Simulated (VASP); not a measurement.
# CsCdBr3 (P6_3/mmc) in VASP: single point with PBE

Aim: the single point of CsCdBr3 with PBE.

Program: VASP 6.6.1. These are calculated values, not measurements. Logs are shortened: lines on timing, memory, paths and dates and some standing lists are left out, and cuts for length are marked.

## (1) Starting point

Symmetry: P6_3/mmc, No. 194, hexagonal system. The conventional cell has a = 7.900 Å, b = 7.900 Å, c = 6.906 Å, α = 90.00°, β = 90.00°, γ = 120.00°. Cd (site symmetry -3m) has 6 Br at 2.82 Å as nearest neighbours. Around Br (site symmetry mm2) lie 2 Cd at 2.82 Å. Cs (site symmetry -6m2) is surrounded by 12 Br at 3.95 to 4.17 Å.

## (2) Single point, PBE

The input, INCAR:

```
SYSTEM = CsCdBr3
PREC = Accurate
ENCUT = 520
EDIFF = 1E-6
ISMEAR = -1
SIGMA = 0.1
LREAL = .FALSE.
LASPH = .TRUE.
NELM = 100
ALGO = Fast
ISIF = 2
LWAVE = .FALSE.
LCHARG = .FALSE.
GGA = PE
NBANDS = 53
```

The input, KPOINTS:

```
regular mesh
0
G
  5 5 5
  0 0 0
```

The input, POSCAR:

```
CsCdBr3
1.0
    3.9497544443      6.8411753749      0.0000000000
   -3.9497544443      6.8411753749      0.0000000000
    0.0000000000      0.0000000000      6.9057849361
Cd Br Cs
2 6 2
Direct
    0.0000000000      0.0000000000      0.0000000000
    0.0000000000      0.0000000000      0.5000000000
    0.1626498714      0.6747002572      0.2500000000
    0.3252997428      0.8373501286      0.7500000000
    0.1626498714      0.1626498714      0.2500000000
    0.8373501286      0.3252997428      0.7500000000
    0.6747002572      0.1626498714      0.2500000000
    0.8373501286      0.8373501286      0.7500000000
    0.6666666667      0.6666666667      0.2500000000
    0.3333333333      0.3333333333      0.7500000000
```

Potentials or basis: VASP PAW PBE potentials, release 64 (Cd, Br, Cs_sv).

Run with:

```sh
> cat potpaw_PBE.64/Cd/POTCAR potpaw_PBE.64/Br/POTCAR potpaw_PBE.64/Cs_sv/POTCAR > POTCAR
> mpirun -np 1 vasp_std > vasp.out
```

OUTCAR:

```text
SYSTEM = CsCdBr3
   PREC = Accurate
   ENCUT = 520
   EDIFF = 1E-6
   ISMEAR = -1
   LREAL = .FALSE.
   LASPH = .TRUE.
   NELM = 100
   ISIF = 2
   GGA = PE

 ion  position               nearest neighbor table
   1  0.000  0.000  0.000-   5 2.82   8 2.82   3 2.82   6 2.82   7 2.82   4 2.82   2 3.45   2 3.45

   2  0.000  0.000  0.500-   5 2.82   8 2.82   3 2.82   6 2.82   7 2.82   4 2.82   1 3.45   1 3.45

   3  0.163  0.675  0.250-   1 2.82   2 2.82
   4  0.325  0.837  0.750-   1 2.82   2 2.82
   5  0.163  0.163  0.250-   1 2.82   2 2.82
   6  0.837  0.325  0.750-   1 2.82   2 2.82
   7  0.675  0.163  0.250-   1 2.82   2 2.82
   8  0.837  0.837  0.750-   1 2.82   2 2.82
   9  0.667  0.667  0.250-
  10  0.333  0.333  0.750-

  LATTYP: Found a hexagonal cell.
 ALAT       =     7.8995088886
 C/A-ratio  =     0.8742043377

  Lattice vectors:

 A1 = (   3.9497544443,  -6.8411753749,   0.0000000000)
 A2 = (   3.9497544443,   6.8411753749,   0.0000000000)
 A3 = (   0.0000000000,   0.0000000000,   6.9057849361)

Analysis of symmetry for initial positions (statically):
=====================================================================
 Subroutine PRICEL returns:
 Original cell was already a primitive cell.

 Routine SETGRP: Setting up the symmetry group for a
 hexagonal supercell.

 Subroutine GETGRP returns: Found 24 space group operations
 (whereof 12 operations were pure point group operations)
 out of a pool of 24 trial point group operations.

The static configuration has the point symmetry D_3d.
 The point group associated with its full space group is D_6h.

Analysis of symmetry for dynamics (positions and initial velocities):
=====================================================================
 Subroutine PRICEL returns:
 Original cell was already a primitive cell.

 Routine SETGRP: Setting up the symmetry group for a
 hexagonal supercell.

 Subroutine GETGRP returns: Found 24 space group operations
 (whereof 12 operations were pure point group operations)
 out of a pool of 24 trial point group operations.

The dynamic configuration has the point symmetry D_3d.
 The point group associated with its full space group is D_6h.

 Subroutine INISYM returns: Found 24 space group operations
 (whereof 12 operations are pure point group operations),
 and found     1 'primitive' translations

----------------------------------------------------------------------------------------

                                     Primitive cell

  volume of cell :     373.2019

  direct lattice vectors                    reciprocal lattice vectors
     3.949754444  6.841175375  0.000000000     0.126590148  0.073086856  0.000000000
    -3.949754444  6.841175375  0.000000000    -0.126590148  0.073086856  0.000000000
     0.000000000  0.000000000  6.905784936     0.000000000  0.000000000  0.144806131

  length of vectors
     7.899508889  7.899508889  6.905784936     0.146173712  0.146173712  0.144806131

  position of ions in fractional coordinates (direct lattice)
     0.000000000  0.000000000  0.000000000
     0.000000000  0.000000000  0.500000000
     0.162649871  0.674700257  0.250000000
     0.325299743  0.837350129  0.750000000
     0.162649871  0.162649871  0.250000000
     0.837350129  0.325299743  0.750000000
     0.674700257  0.162649871  0.250000000
     0.837350129  0.837350129  0.750000000
     0.666666667  0.666666667  0.250000000
     0.333333333  0.333333333  0.750000000

  ion indices of the primitive-cell ions
   primitive index   ion index
                 1           1
                 2           2
                 3           3
                 4           4
                 5           5
                 6           6
                 7           7
                 8           8
                 9           9
                10          10

----------------------------------------------------------------------------------------

 KPOINTS: regular mesh

Automatic generation of k-mesh.
 Grid dimensions read from file:
 generate k-points for:    5    5    5

 Generating k-lattice:

  Cartesian coordinates                     Fractional coordinates (reciprocal lattice)
     0.025318030  0.014617371  0.000000000     0.200000000  0.000000000  0.000000000
    -0.025318030  0.014617371  0.000000000     0.000000000  0.200000000  0.000000000
     0.000000000  0.000000000  0.028961226     0.000000000  0.000000000  0.200000000

  Length of vectors
     0.029234742  0.029234742  0.028961226

  Shift w.r.t. Gamma in fractional coordinates (k-lattice)
     0.000000000  0.000000000  0.000000000

 Subroutine IBZKPT returns following result:
 ===========================================

 Found     15 irreducible k-points:

 Following reciprocal coordinates:
            Coordinates               Weight
  0.000000  0.000000  0.000000      1.000000
  0.200000  0.000000  0.000000      6.000000
  0.400000  0.000000  0.000000      6.000000
  0.400000  0.200000  0.000000      6.000000
 -0.400000  0.200000  0.000000      6.000000
  0.000000  0.000000  0.200000      2.000000
  0.200000  0.000000  0.200000     12.000000
  0.400000  0.000000  0.200000     12.000000
  0.400000  0.200000  0.200000     12.000000
 -0.400000  0.200000  0.200000     12.000000
  0.000000  0.000000  0.400000      2.000000
  0.200000  0.000000  0.400000     12.000000
  0.400000  0.000000  0.400000     12.000000
  0.400000  0.200000  0.400000     12.000000
 -0.400000  0.200000  0.400000     12.000000
   k-points           NKPTS =     15   k-points in BZ     NKDIM =     15   number of bands    NBANDS=     53
   number of dos      NEDOS =    301   number of ions     NIONS =     10
   total plane-waves  NPLWV = 194400
   dimension x,y,z NGX =    60 NGY =   60 NGZ =   54
   dimension x,y,z NGXF=   120 NGYF=  120 NGZF=  108
   ions per type =               2   6   2
   NGX,Y,Z   is equivalent  to a cutoff of  12.63, 12.63, 13.00 a.u.
   NGXF,Y,Z  is equivalent  to a cutoff of  25.25, 25.25, 26.00 a.u.
 SYSTEM =  CsCdBr3
   PREC   = accura    normal or accurate (medium, high low for compatibility)
   ISTART =      0    job   : 0-new  1-cont  2-samecut
   ICHARG =      2    charge: 1-file 2-atom 10-const
   ISPIN  =      1    spin polarized calculation?
   LNONCOLLINEAR =      F non collinear calculations
   LSORBIT =      F    spin-orbit coupling
   LASPH  =      T    aspherical Exc in radial PAW
   ENCUT  =  520.0 eV  38.22 Ry    6.18 a.u.  14.69 14.69 12.84*2*pi/ulx,y,z
   NELM   =    100;   NELMIN=  2; NELMDL= -5     # of ELM steps
   EDIFF  = 0.1E-05   stopping-criterion for ELM
   LREAL  =      F    real-space projection
   EDIFFG = 0.1E-04   stopping-criterion for IOM
   NSW    =      0    number of steps for IOM
   IBRION =     -1    ionic relax: 0-MD 1-quasi-New 2-CG
   NFREE  =      0    steps in history (QN), initial steepest desc. (CG)
   ISIF   =      2    stress and relaxation
   ISYM   =      2    0-nonsym 1-usesym 2-fastsym
   POTIM  = 0.5000    time-step for ionic-motion
   TEBEG  =    0.0;   TEEND  =   0.0 temperature during run
   PSTRESS=    0.0 pullay stress
   NELECT =      84.0000    total number of electrons
   NUPDOWN=      -1.0000    fix difference up-down
   EMIN   =  10.00;   EMAX   =-10.00  energy-range for DOS
   EFERMI =   0.00;   METHOD = LEGACY
   ISMEAR =    -1;   SIGMA  =   0.10  broadening in eV -4-tet -1-fermi 0-gaus
   EFERMI_NEDOS =   21; number of points for ismear=-14 and -15
   IALGO  =     68    algorithm
   IMIX   =      4    mixing-type and parameters
     AMIX     =   0.40;   BMIX     =  1.00
     AMIX_MAG =   1.60;   BMIX_MAG =  1.00
  volume/ion in A,a.u.               =      37.32       251.85
  Fermi-wavevector in a.u.,A,eV,Ry     =   0.995833  1.881852 13.492679  0.991684
  Thomas-Fermi vector in A             =   2.127880
   LORBIT       =      0    0 simple, 1 ext, 2 COOP (PROOUT), +10 PAW based schemes
   GGA     = PE    functional components
   LHFCALC =     F    Hartree Fock is set to
   AEXX    =    0.0000 exact exchange contribution
   IVDW    =     0    specifies the selected vdW correction
   LEPSILON=     F    determine dielectric tensor
   LRPA    =     F    only Hartree local field effects (RPA)
 non-spin polarized calculation
 RMM-DIIS sequential band-by-band and
  energy-cutoff  :      520.00
  volume of cell :      373.20
 maximum number of plane-waves:     10075
   NGX = 29   NGY = 29   NGZ = 25

 number of electron      83.9999990 magnetization

 Free energy of the ion-electron system (eV)
  ---------------------------------------------------
  ext. energy  EPLUGINS =         0.00000000
  ---------------------------------------------------
  free energy    TOTEN  =       -25.86885709 eV

  energy without entropy =      -25.86885686  energy(sigma->0) =      -25.86885697

 E-fermi :   0.8939     XC(G=0):  -7.8231

 val. band max:       -0.7419289004   @ k =   0.0000   0.0000   0.0000
 cond. band min:       2.1728057609   @ k =   0.0000   0.0000   0.0000
 fundamental gap:      2.9147346613
 Fermi energy:         0.8938676332

 k-point     1 :       0.0000    0.0000    0.0000
  band No.  band energies     occupation
      1     -20.6543      2.00000
      2     -20.6501      2.00000
      3     -14.0801      2.00000
      4     -13.7803      2.00000
      5     -13.7003      2.00000
      6     -13.7003      2.00000
[... 45 lines left out ...]
     52       5.5612      0.00000
     53       5.6204      0.00000

 k-point     2 :       0.2000    0.0000    0.0000
  band No.  band energies     occupation
      1     -20.6539      2.00000
      2     -20.6503      2.00000
      3     -14.0658      2.00000
      4     -13.7733      2.00000
      5     -13.7198      2.00000
      6     -13.7022      2.00000
[... 45 lines left out ...]
     52       5.8322      0.00000
     53       5.9703      0.00000
[... 670 lines left out ...]
     52       6.4876      0.00000
     53       6.6515      0.00000

 k-point    15 :      -0.4000    0.2000    0.4000
  band No.  band energies     occupation
      1     -20.6519      2.00000
      2     -20.6517      2.00000
      3     -13.9253      2.00000
      4     -13.8312      2.00000
      5     -13.7581      2.00000
      6     -13.7549      2.00000
[... 45 lines left out ...]
     52       6.5456      0.00000
     53       6.5918      0.00000

------------------------ aborting loop because EDIFF is reached ----------------------------------------

  FORCE on cell =-STRESS in cart. coord.  units (eV):
  Direction    XX          YY          ZZ          XY          YZ          ZX
  --------------------------------------------------------------------------------------
  -------------------------------------------------------------------------------------
  Total        0.2238924      0.2238924      0.3213204     -0.0000000      0.0000000      0.0000000
  in kB        0.9611829      0.9611829      1.3794472     -0.0000000      0.0000000      0.0000000
  external PRESSURE =       1.1006043 kB  Pullay stress =       0.0000000 kB

 VOLUME and BASIS-vectors are now :
 -----------------------------------------------------------------------------
  energy-cutoff  :      520.00
  volume of cell :      373.20
      direct lattice vectors                 reciprocal lattice vectors
     3.949754444  6.841175375  0.000000000     0.126590148  0.073086856  0.000000000
    -3.949754444  6.841175375  0.000000000    -0.126590148  0.073086856  0.000000000
     0.000000000  0.000000000  6.905784936     0.000000000  0.000000000  0.144806131

 POSITION                                       TOTAL-FORCE (eV/Angst)
 -----------------------------------------------------------------------------------
      0.00000      0.00000      0.00000        -0.000000      0.000000      0.000000
      0.00000      0.00000      3.45289        -0.000000      0.000000      0.000000
     -2.02247      5.72846      1.72645         0.021111     -0.012188      0.000000
     -2.02247      7.95389      5.17934         0.021111      0.012188     -0.000000
      0.00000      2.22543      1.72645        -0.000000      0.024377     -0.000000
      2.02247      7.95389      5.17934        -0.021111      0.012188     -0.000000
      2.02247      5.72846      1.72645        -0.021111     -0.012188      0.000000
      0.00000     11.45692      5.17934        -0.000000     -0.024377      0.000000
      0.00000      9.12157      1.72645        -0.000000      0.000000      0.000000
      0.00000      4.56078      5.17934        -0.000000      0.000000      0.000000
 -----------------------------------------------------------------------------------
    total drift:                                0.000000     -0.000000     -0.000000

  FREE ENERGIE OF THE ION-ELECTRON SYSTEM (eV)
  ---------------------------------------------------
  free  energy   TOTEN  =       -25.8688570885 eV

  energy  without entropy=      -25.8688568575  energy(sigma->0) =      -25.86885697
```

Wall time 7.1 min (1 thread of Intel Xeon Platinum 8259CL at 2.50GHz (Skylake/Cascade Lake), shared host); peak memory 0.61 GiB.

Results:

- Free energy: -25.8689 eV
- Pressure: 0.1 GPa
- Largest force: 0.024 eV/Å
- Band gap on the k mesh: 2.91 eV, direct

Forces on the atoms (eV/Å):
```
Cd   0.000  0.000  0.000
Cd   0.000  0.000  0.000
Br   0.021 -0.012  0.000
Br   0.021  0.012  0.000
Br   0.000  0.024  0.000
Br  -0.021  0.012  0.000
Br  -0.021 -0.012  0.000
Br   0.000 -0.024  0.000
Cs   0.000  0.000  0.000
Cs   0.000  0.000  0.000
```

Levels at points of the mesh, in eV from the valence-band top:
```csv
k point,band 40,band 41,band 42,band 43,band 44,band 45
"(0.00, 0.00, 0.00)",-0.13,0.00,0.00,2.91,3.51,5.35
```

Caveat: spin-orbit coupling is left out, which moves the levels of the heavy elements; an odd mesh through Γ misses points on the zone boundary, where band edges often lie.
